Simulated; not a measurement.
**SrCo2As2 under changes of volume**

One of the cells (18.149 Å³/atom); the others are scaled copies at fixed shape and fractional positions:

```
CELL_PARAMETERS angstrom
-1.99076 1.99076 5.72436
1.99076 -1.99076 5.72436
1.99076 1.99076 -5.72436
ATOMIC_POSITIONS crystal
Sr 0.00000 0.00000 0.00000
As 0.64865 0.64865 0.00000
As 0.35135 0.35135 0.00000
Co 0.25000 0.75000 0.50000
Co 0.75000 0.25000 0.50000
```

The cell is a database's computed one.

```yaml
Program: an electronic-structure code
Functional: PBE
Potentials_or_basis: built-in PAW
Cutoff: "420 eV (not typed: the program's choice for these potentials)"
k_mesh: 9 × 9 × 9
Occupations: fermi-dirac, width 0.05 eV
Spin: collinear spin, ferromagnetic start
Starting_moments: "[0.0, 0.0, 0.0, 2.0, 2.0] μB"
```

```csv
volume (Å³/atom),energy over the lowest point (meV/atom),pressure (GPa),moment (μB per cell),largest force (eV/Å)
17.060,41.32,9.7,1.05,1.275
17.423,22.58,6.9,1.07,1.014
17.786,?,?,?,?
18.149,2.50,2.1,1.12,0.554
18.512,0.00,0.1,1.15,0.352
18.875,1.83,-1.7,1.17,0.166
19.238,7.56,-3.3,1.20,0.004
```

**Question.** What does the run at 17.786 Å³/atom give?

**Answer.** Energy over the lowest point 9.85 meV/atom; pressure 4.4 GPa; moment 1.10 μB per cell; largest force 0.774 eV/Å.

Worked out: A Birch-Murnaghan fit of order 3 (a polynomial in V^(-2/3)) to the other rows has its minimum at 18.53 Å³/atom with B0 = V·E''(V) = 97 GPa and B' = 4.5 at fixed shape and positions, which overstates the stiffness. It gives 9.85 meV/atom at 17.786 Å³/atom, against the run's 9.85, and -dE/dV = 4.4 GPa, against 4.4. A straight line through the other rows of the moment, of slope 0.0691 μB per Å³/atom, gives 1.10 μB, against the run's 1.10.

Energies are extrapolated to zero smearing.

Caveats: forces of over 1 eV/Å show positions far from the minimum, so gaps and moduli don't describe the material at rest (some runs).

Time and hardware: 7 timed runs behind this (PBE single point; inputs of 5 atoms) needed 14 to 22 s of wall time each (median 16 s), on 2 threads of AMD EPYC 9B14 (Zen 4). Launch command: `dft run input.yaml --threads 2 --pin off --max-ram 5120MiB --backend cpu --events-out ev --progress --plain --runs-dir out`. The hosts were shared, so the times are rough. The program was a development build.
